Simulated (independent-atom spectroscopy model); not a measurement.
## Na₂Cu₂TeO₆: ion backscattering

Material: Na₂Cu₂TeO₆, density 4.896 g/cm³ (from a cell in the Crystallography Open Database). Simulated ion backscattering from a thin film (Rutherford cross sections with L'Ecuyer screening, mean atomic weights, no energy loss or resonances); ideal resolution, and atoms about as light as the ion give no peak.

Input settings:

```yaml
task: "rbs"
elements: ["Na", "Cu", "Te", "O"]
counts: [2, 2, 1, 6]
density: 4.896   # g/cm^3
ion: "He"
ion_energy: 2.3   # MeV
scattering_angle: 165   # deg
```

Conditions: 2.3 MeV ⁴He ions, scattering angle 165°.

```
energy (keV)  assignment  relative intensity  kinematic factor  cross section (b/sr)
         842           O                12.7            0.3659                0.0572
        1152          Na                 8.5            0.5007                 0.115
        1795          Cu                62.1            0.7804                 0.843
        2033          Te               100.0            0.8839                  2.71
```

Question: How do the shares of the listed intensity compare with the atomic fractions?

Answer: Te: 54.6 % of the intensity, 9.1 % of the atoms; Cu: 33.9 % of the intensity, 18.2 % of the atoms; O: 6.9 % of the intensity, 54.5 % of the atoms; Na: 4.6 % of the intensity, 18.2 % of the atoms. The Rutherford cross section grows roughly as Z².
